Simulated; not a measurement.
# LiInO₂: reading a single point

```
In Li O
1.0
    -2.19005    2.19005    4.67624
     2.19005   -2.19005    4.67624
     2.19005    2.19005   -4.67624
In Li O
2 2 4
Direct
  0.00000 0.00000 0.00000
  0.75000 0.25000 0.50000
  0.50000 0.50000 0.00000
  0.25000 0.75000 0.50000
  0.25000 0.25000 0.00000
  0.00000 0.50000 0.50000
  0.50000 0.00000 0.50000
  0.75000 0.75000 0.00000
```

Method: r2SCAN, no spin polarisation; PAW, plane waves to 500 eV, 8×8×8 Γ-centred mesh, fermi-dirac occupations (width 0.0929 eV), atoms fixed.

Q: Describe some of the short contacts.

A: In–O at 2.19 Å: least valence density 0.47 e/Å³ and ELF 0.14 there. Li–O at 2.19 Å: least valence density 0.11 e/Å³ and ELF 0.02 there, a closed-shell (ionic or weak) contact. These are pseudo-fields; inside the PAW spheres they differ from the all-electron ones.

Q: Which element gives electrons and which takes them?

A: Bader charges in e: Li +0.91, In +1.89, O -1.40. In the mean In gives up most and O takes most.

Q: What does the stress say?

A: The pressure is -9.1 GPa (compression positive), so with the atoms held at these fractions the cell would first shrink; the forces are large, so a full relaxation may end otherwise. The principal stresses -12.5, -7.3, -7.3 GPa differ, so its shape would change too.

Q: Which atom feels the largest force, and which way?

A: The largest is on O5 (and as large on other atoms): 0.99 eV/Å, components (0.00, 0.00, -0.99). It makes 90° with the line to a nearest neighbour, In2 at 2.19 Å.

Q: What is the character of the valence top and the conduction bottom?

A: Within 0.7 eV of the edges, the states project mainly on O p (96 %) below the gap and on In s (31 %), O p (27 %) and O s (22 %) above it.

Q: What is the band gap?

A: The gap is 1.94 eV, indirect (the least direct gap found is 2.34 eV).

Q: Is it stable against the elements?

A: -1.90 eV an atom against the elements' usual phases (free molecules for gases, crystals otherwise, with no correction for O₂ or N₂), so it is bound against them; other compounds may still compete. Relaxing would lower it.

Origin: a database entry at a rescaled volume.

Cost: the run behind this (8 atoms in its input) took 96 s of wall time on one thread (processor not recorded). The program was a development build.
